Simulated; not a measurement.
Zr:

```
Zr
1.0
     0.00000    2.25500    2.25500
     2.25500    0.00000    2.25500
     2.25500    2.25500    0.00000
Zr
1
Cartesian
  0.0000 0.0000 0.0000
```

This isn't the form of Zr at room conditions, which is hcp.

```yaml
Program: an electronic-structure code
Task: relaxation of cell and atoms
Functional: RPBE
Dispersion: D3(BJ)
Potentials_or_basis: all-electron LAPW, scalar-relativistic
Basis_error_allowed: 0.001 eV/atom
k_mesh: 10 × 10 × 10
Occupations: fermi-dirac, width 0.05 eV
Spin: collinear spin, random start
Starting_moments: "[0.51] μB"
Hubbard_terms: Zr d U = 8 eV
```

At the start: volume 22.93 Å³/atom.

Question: Where does the relaxation end?

Answer: Over 11 steps the energy falls by 532.1 meV/atom and the volume is 29.78 Å³/atom (+29.9 %); space group Im-3m (No. 229, to 0.05 Å); moment 2.92 μB per cell.

The path:
| step | energy change (eV) | largest force (eV/Å) | volume (Å³) |
| --- | --- | --- | --- |
| 1 | 0.0000 | 0.0000 | 22.93 |
| 2 | -0.1701 | 0.0000 | 24.72 |
| 3 | -0.3308 | 0.0000 | 26.67 |
| 4 | -0.4340 | 0.0000 | 29.13 |
| 5 | -0.4866 | 0.0000 | 30.29 |
| 6 | -0.5194 | 0.0000 | 30.21 |
| 7 | -0.5318 | 0.0000 | 29.77 |
| 8 | -0.5319 | 0.0000 | 29.76 |
| 9 | -0.5319 | 0.0000 | 29.78 |
| 10 | -0.5321 | 0.0000 | 29.78 |
| 11 | -0.5321 | 0.0000 | 29.78 |

Final structure:
```xyz
1
Lattice="0.0000 2.7683 2.7554 1.9523 0.0000 2.7554 1.9523 2.7683 0.0000" Properties=species:S:1:pos:R:3 pbc="T T T"
Zr    0.0000    0.0000    0.0000
```

Caveat: the electronic state changed during the relaxation; the volume moved by over 15 %; the typed start of the occupations wasn't kept; U is the effective U less J, on atomic orbitals that reach past the spheres; the volume moved by +30 % from the deposited cell, more than functionals usually miss; pairwise dispersion overbinds metals, which lowers pressure and volume; the U is typed as a test and isn't derived for this compound.

Time and hardware: the RPBE+D3(BJ)+U cell relaxation behind this took 7.2 min of wall time on one thread of Arm Neoverse V2, with a peak memory of 0.52 GiB. Command: `dft run input.yaml --threads 1 --pin off --max-ram 2560MiB --backend cpu --events-out ev --progress --plain --runs-dir out`. The host was shared, and the program was a development build.
